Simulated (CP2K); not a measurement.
A run of CP2K 2026.2:

File mg3si_vcrelax.inp:

```
&GLOBAL
  PROJECT mg3si_vcrelax
  RUN_TYPE CELL_OPT
  PRINT_LEVEL LOW
&END GLOBAL
&FORCE_EVAL
  METHOD QS
  STRESS_TENSOR ANALYTICAL
  &DFT
    BASIS_SET_FILE_NAME BASIS_MOLOPT_UZH
    POTENTIAL_FILE_NAME POTENTIAL_UZH
    &MGRID
      CUTOFF 1400
      REL_CUTOFF 60
      NGRIDS 4
    &END MGRID
    &QS
      METHOD GPW
      EPS_DEFAULT 1.0E-9
      EXTRAPOLATION USE_PREV_P
    &END QS
    &KPOINTS
      SCHEME MONKHORST-PACK 7 4 4
      GAMMA_CENTERED T
    &END KPOINTS
    &SCF
      SCF_GUESS ATOMIC
      EPS_SCF 1.0E-6
      MAX_SCF 100
      ADDED_MOS 14
      CHOLESKY OFF
      EPS_EIGVAL 1.0E-7
      &DIAGONALIZATION ON
        ALGORITHM STANDARD
      &END DIAGONALIZATION
      &MIXING ON
        METHOD BROYDEN_MIXING
        ALPHA 0.4
        BETA 1.5
        NBUFFER 8
      &END MIXING
      &SMEAR ON
        METHOD FERMI_DIRAC
        ELECTRONIC_TEMPERATURE [K] 580.226
      &END SMEAR
    &END SCF
    &XC
      &XC_FUNCTIONAL
        &GGA_X_PBE_SOL
        &END GGA_X_PBE_SOL
        &GGA_C_PBE_SOL
        &END GGA_C_PBE_SOL
      &END XC_FUNCTIONAL
    &END XC
    &PRINT
      &KPOINTS ON
      &END KPOINTS
      &MULLIKEN ON
        &EACH
          CELL_OPT 0
        &END EACH
        ADD_LAST NUMERIC
      &END MULLIKEN
      &MO ON
        ENERGIES T
        OCCUPATION_NUMBERS T
        &EACH
          QS_SCF 0
          CELL_OPT 0
        &END EACH
        ADD_LAST NUMERIC
      &END MO
      &LOWDIN ON
        &EACH
          CELL_OPT 0
        &END EACH
        ADD_LAST NUMERIC
      &END LOWDIN
      &HIRSHFELD ON
        SHAPE_FUNCTION DENSITY
        &EACH
          CELL_OPT 0
        &END EACH
        ADD_LAST NUMERIC
      &END HIRSHFELD
    &END PRINT
  &END DFT
  &SUBSYS
    &CELL
      ABC 3.1272510000 4.9351920000 5.1963370000
      ALPHA_BETA_GAMMA 90.0000000000 90.0000000000 90.0000000000
      PERIODIC XYZ
    &END CELL
    &COORD
      Si  1.5636255000 0.0000000000 0.8541063237
      Mg  1.5636255000 2.4675960000 4.3721044177
      Mg  0.0000000000 2.4675960000 1.6964793184
      Mg  0.0000000000 0.0000000000 3.4699839402
    &END COORD
    &KIND Si
      BASIS_SET TZVP-MOLOPT-PBE-GTH-q4
      POTENTIAL GTH-PBE-q4
    &END KIND
    &KIND Mg
      BASIS_SET TZVP-MOLOPT-PBE-GTH-q10
      POTENTIAL GTH-PBE-q10
    &END KIND
    &PRINT
      &ATOMIC_COORDINATES ON
      &END ATOMIC_COORDINATES
      &CELL ON
      &END CELL
    &END PRINT
  &END SUBSYS
  &PRINT
    &FORCES ON
    &END FORCES
    &STRESS_TENSOR ON
    &END STRESS_TENSOR
  &END PRINT
&END FORCE_EVAL
&MOTION
  &CELL_OPT
    OPTIMIZER BFGS
    MAX_ITER 40
    MAX_FORCE [eV*angstrom^-1] 0.02
    RMS_FORCE [eV*angstrom^-1] 0.02
    MAX_DR 1.0E-2
    RMS_DR 1.0E-2
    EXTERNAL_PRESSURE [bar] 20000.0
    PRESSURE_TOLERANCE [bar] 500
    KEEP_SPACE_GROUP T
  &END CELL_OPT
  &PRINT
    &TRAJECTORY ON
    &END TRAJECTORY
    &CELL ON
    &END CELL
    &FORCES ON
    &END FORCES
    &STRESS ON
    &END STRESS
    &RESTART OFF
    &END RESTART
    &RESTART_HISTORY OFF
    &END RESTART_HISTORY
  &END PRINT
&END MOTION
```

Potentials or basis: POTENTIAL_UZH Si GTH-PBE-q4, Mg GTH-PBE-q10; TZVP-MOLOPT-PBE-GTH basis.

Command:

```bash
$ OMP_NUM_THREADS=1 mpirun -n 3 cp2k.psmp -i mg3si_vcrelax.inp -o mg3si_vcrelax.out
```

Hardware: 3 MPI ranks on Arm Neoverse V1 (shared host).

Estimate the wall time of this run.

It took 3.5 min on 3 MPI ranks on Arm Neoverse V1 (shared host). Counts: scf iterations 148, k points 58, basis 47, bands 31, force evaluations 15, ion steps 15.
